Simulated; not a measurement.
## Epitaxial strain in W: moduli and critical thickness

Level of theory: DFT r2SCAN, scalar-relativistic, plane waves, PAW. Settings: 500 eV cutoff, 16×16×16 k-mesh, Gaussian smearing of 0.10 eV, no spin polarisation.

The relaxed crystal:

```
CELL_PARAMETERS angstrom
3.16840 0.00000 0.00000
0.00000 3.16840 0.00000
0.00000 0.00000 3.16840
ATOMIC_POSITIONS crystal
W 0.00000 0.00000 0.00000
W 0.50000 0.50000 0.50000
```

The a-b plane is strained alike in both directions, as on a substrate, while c and the atoms relax within the symmetry that the strain leaves. Stress is positive in compression; energies are free energies at the smearing used, per atom. In a metal the modulus and the response of c depend on the k mesh and the smearing, and in simple metals such as Al they can be off by tens of per cent.

Spin–orbit coupling is left out, which can shift energies with elements as heavy as these.

| strain (%) | c (Å) | σ in plane (GPa) | ΔE (meV/atom) |
| --- | --- | --- | --- |
| -3.0 | 3.2496 | 19.33 | 55.29 |
| -2.0 | 3.2218 | 12.48 | 23.87 |
| -1.0 | 3.1963 | 5.88 | 5.78 |
| +0.0 | 3.1684 | 0.17 | 0.00 |
| +1.0 | 3.1440 | -5.37 | 5.20 |
| +2.0 | 3.1233 | -11.07 | 21.60 |
| +3.0 | 3.1039 | -16.38 | 49.16 |

Get the biaxial modulus twice, from the stresses and from the energies of the innermost pair.

From stress: M = −Δσ/Δε = (5.88 − (-5.37)) / 0.020 = 563 GPa. Two in-plane directions each store σε/2, so the energy density is Mε²: M = (mean ΔE)/(V ε²) = 5.49 meV / (15.903 Å³ × 0.010²) × 0.16022 GPa Å³/meV = 553 GPa. The two agree.

How well does Mε², with M from the stresses, predict the outermost points?

50.3 meV predicted against 55.3 computed at -3.0 %; 50.3 meV predicted against 49.2 computed at +3.0 %. Compression costs more than stretching, the usual sign of bonds that stiffen as they shorten.

How does c respond, and up to what thickness can a film with 1 % or 2 % misfit stay coherent on a thick substrate?

c answers with ε_c = −0.82 ε. In an isotropic solid that ratio is 2ν/(1 − ν), so ν = r/(2 + r) = 0.29. A film of thickness h stores Mε²h per area, 56.3 mJ/m² per nm at 1 %. The Matthews–Blakeslee balance for pure edge misfit dislocations, h = b/(8πf(1 + ν)) × (ln(h/b) + 1), with b taken as the in-plane vector a = 3.17 Å, solved by iteration, gives 3.2 nm at f = 1 % and 1.1 nm at 2 %. This is an isotropic estimate in which the moduli cancel; the real Burgers vector, glide system, anisotropy and slow kinetics can shift it by a factor of a few, mostly upward.

Cost: 7 runs of about 11 core-minutes in all, on Arm Neoverse V2 (shared hosts).